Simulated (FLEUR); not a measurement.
# Sn: equation of state with PBE

Crystal: Sn.

```xyz
2
Lattice="0.0000 3.2333 3.2333 3.2333 0.0000 3.2333 3.2333 3.2333 0.0000" Properties=species:S:1:pos:R:3 pbc="T T T"
Sn    4.8500    4.8500    4.8500
Sn    3.2333    3.2333    3.2333
```

This isn't the form of Sn at room conditions, which is tetragonal (white tin).

```json
{
  "Program": "FLEUR MaX-R8.1 (later development tree)",
  "Task": "equation of state",
  "Functional": "PBE",
  "Potentials or basis": "all-electron",
  "Basis": "FLAPW",
  "Kmax": "3.8 1/bohr",
  "k mesh": "7 × 7 × 7",
  "Occupations": "fermi-dirac, width 0.05 eV",
  "Spin": "no spin polarisation"
}
```

```json
{
 "Equilibrium volume": "36.82 Å³/atom (rough: see the caveat)",
 "Bulk modulus": "36 GPa (rough)"
}
```

Energy against volume, from the lowest point:
| volume (Å³/atom) | energy (meV/atom) |
| --- | --- |
| 31.775 | 100.75 |
| 32.451 | 71.04 |
| 33.127 | 48.41 |
| 33.803 | 29.40 |
| 34.479 | 15.77 |
| 35.155 | 6.03 |
| 35.831 | 0.00 |

Caveat: the minimum lies near or beyond the end of the volumes run; the plane-wave cutoff is short for the semicore states, which can make moduli rough.
